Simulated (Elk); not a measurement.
ZrCu: levels along high-symmetry lines

```
Zr Cu
1.0
     3.25266    0.00000    0.00000
     0.00000    3.25266    0.00000
     0.00000    0.00000    3.25266
Zr Cu
1 1
Direct
  0.50000 0.50000 0.50000
  0.00000 0.00000 0.00000
```

Atoms are numbered in the order listed.

The cell is the one relaxed in the Materials Project (mp-2210), not relaxed further here; entries there can be hypothetical.

Spin polarisation is left out, and whether a magnetic state lies lower isn't shown here.

All numbers below come from DFT, PBE, all-electron APW+lo, Dirac cores, scalar-relativistic bands (Elk 11.2.3 with local patches).

The runs use a Γ-centred 9×9×9 k mesh, Fermi–Dirac smearing of 0.0816 eV, R·Kmax = 8 on the mean sphere radius, lmax = 10, no spin polarisation; no run of a second program bears this one out, and levels, gaps and moments can depend on Elk's basis and start.

Points in fractions of the reciprocal vectors of this cell: Γ (0, 0, 0), X (0, 0.5, 0), M (0.5, 0.5, 0), R (0.5, 0.5, 0.5). The path joins them by straight lines in the order Γ–X–M–Γ–R–X–R–M; legs that retrace an earlier one aren't tabulated. Energies are in eV from the Fermi level.

List the levels at Γ between -14 and 8 eV.

-7.26, -4.14 (×2), -3.03 (×3), -0.10 (×2), 3.99 (×3), 6.94 (×3).

List the levels at R between -14 and 8 eV.

-3.34 (×3), -2.59 (×2), -2.44 (×3), 2.60, 5.37 (×2), 7.13 (×3).

List the levels at X between -14 and 8 eV.

-4.04, -3.70, -3.44, -3.07 (×2), -2.88, -1.96, -0.64, 1.04 (×2), 3.87, 5.71.

What is the band gap?

none: with an odd electron count and no spin polarisation the bands can't all be full, a metal in this set-up (spin order or a larger cell could open a gap).

The Elk run behind this (2 atoms in its input) took 63 s of wall time on one thread of Arm Neoverse N1. Command: `OMP_NUM_THREADS=1 elk`. The host was shared with other jobs, which can slow a run.
